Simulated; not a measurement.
Trial inputs on GaAs

All trials start from this input:

```yaml
crystal:
  lattice:
    - [2.675063, 0.0, 0.0]
    - [0.0, 5.269478, 0.0]
    - [0.0, 0.0, 2.8221]
  atoms:
    - { symbol: Ga, position: [0.0, 0.5, 0.649387] }
    - { symbol: As, position: [0.0, 0.0, 0.000613] }
basis:
  ecutwfc: 420
kpoints:
  mp_grid: { grid: [6, 4, 6] }
hamiltonian:
  xc: pbe
scf:
  occupations: { method: gaussian, width: 0.1 }
output:
  forces: true
  stress: true
  eigenvalues: true
```

Command:

```bash
dft run input.yaml --threads 1 --pin off --max-ram 1331MiB --backend cpu --events-out ev --progress --plain --runs-dir out
```

The run converges in 8 SCF iterations on 48 irreducible k-points: pressure 0.67 GPa, largest force 0.071 eV/Å, no gap.

Settings here are deliberately varied, not converged. Each trial's input is given as a difference from the reference's; energies are extrapolated to zero smearing where there is one, and pressure is positive in compression.

Problem. Trial 1 (volume scaled):

```diff
 crystal:
   lattice:
-    - [2.675063, 0.0, 0.0]
-    - [0.0, 5.269478, 0.0]
-    - [0.0, 0.0, 2.8221]
+    - [2.4770846531, 0.0, 0.0]
+    - [0.0, 4.8794899722, 0.0]
+    - [0.0, 0.0, 2.6132396132]
 basis:
-  ecutwfc: 420
+  ecutwfc: 63.0
 kpoints:
-  mp_grid: { grid: [6, 4, 6] }
+  mp_grid: { grid: [6, 2, 2], shift: [0, 0, 0.5] }
 hamiltonian:
+  dispersion: d3bj
 scf:
+  max_iter: 72
```

What does the program give?

Solution. The run converges in 14 SCF iterations on 8 irreducible k-points: pressure -904 GPa (unreliable at so low a cutoff), largest force 34.438 eV/Å (unreliable too), no gap. It warns that the cutoff lies under the recommended one, 420 eV for these potentials.

Problem. Trial 2:

```diff
 basis:
+  ecutrho_ratio: 2
 kpoints:
-  mp_grid: { grid: [6, 4, 6] }
+  mp_grid: { grid: [1, 1, 1] }
 scf:
+  max_iter: 83
+relax:
+  adjacent_minimum: "off"
+  f_tol: 0.007
+  max_steps: 30
+  cell: { fix: [volume] }
+accuracy: high
```

How does this run end?

Solution. The relaxation ends after 21 steps and 144 SCF iterations, 7.01 eV per atom in free energy under its start, at 19.89 Å³/atom: energy 8.57 eV per atom below the reference, pressure -8.07 GPa, gap on the sampled k-points 5.68 eV (the reference is a metal, so it comes from the sampling or the changed settings). It warns that the density cutoff lies under the recommended one.

Problem. Trial 3:

```diff
 kpoints:
-  mp_grid: { grid: [6, 4, 6] }
+  mp_grid: { kspacing: 0.58 }
 hamiltonian:
-  xc: pbe
+  xc: rpbe
+  hubbard: { sites: [{ species: Ga, l: d, u: 7.6, j: 0.49 }] }
```

What does the program give?

Solution. The run converges in 10 SCF iterations on 18 irreducible k-points: pressure 0.85 GPa, no gap. It warns that the count of filled bands differs between k-points. Under a U the state reached may not be the lowest.

Wall time of the runs with 2 atoms in the input: PBE+D3(BJ) single point, 1.6 s; RPBE+U single point, 6.5 s; PBE single point, 7 s; PBE fixed-volume relaxation, 17 s. They ran on one thread (processor not recorded). The times give a sense of scale, and aren't a controlled comparison. The program was a development build.
